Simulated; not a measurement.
The system is KNi2S2.

```
Ni K S
1.0
    -1.89550    1.89550    6.41450
     1.89550   -1.89550    6.41450
     1.89550    1.89550   -6.41450
Ni K S
2 1 2
Direct
  0.25000 0.75000 0.50000
  0.75000 0.25000 0.50000
  0.00000 0.00000 0.00000
  0.64000 0.64000 0.00000
  0.36000 0.36000 0.00000
```

Base run:

- Program: an electronic-structure code
- Functional: PBEsol
- Potentials or basis: built-in PAW
- Cutoff: 420 eV (not typed: the program's choice for these potentials)
- k mesh: 8 × 8 × 8
- Occupations: fermi-dirac, width 0.05 eV
- Spin: collinear spin, ferromagnetic start
- Starting moments: [2.0, 2.0, 0.0, 0.0, 0.0] μB
- Fixed moment: 4 μB

Its results: pressure -3.5 GPa; site moments Ni +1.26; K +0.08; S +0.38 μB; largest force 1.130 eV/Å.

Task: The run is repeated on the same cell with these changes: fixed moment from 4 μB to 2.5 μB; moments at the start from [2.0, 2.0, 0.0, 0.0, 0.0] to [1.25, 1.25, 0.0, 0.0, 0.0]. What comes out?

Result: Pressure -7.3 GPa; site moments Ni +0.96; K +0.01; S +0.20 μB; largest force 1.549 eV/Å.

Caveats: the total moment is fixed, so each spin has its own Fermi level; the PAW data sets come from PBE, with cores solved anew for the run's functional, which leaves a small shift of forces and pressure; forces of over 1 eV/Å show positions far from the minimum, so gaps and moduli don't describe the material at rest; the thresholds are loose for stress.

Of two timed runs behind this (PBEsol single point; inputs of 5 atoms), the shorter needed 24 s of wall time and the longer 33 s, on one thread of Intel Xeon at 2.3 GHz. Launch command: `dft run input.yaml --threads 1 --pin off --max-ram 3584MiB --backend cpu --events-out ev --progress --plain --runs-dir out`. The hosts were shared, and the program was a development build.
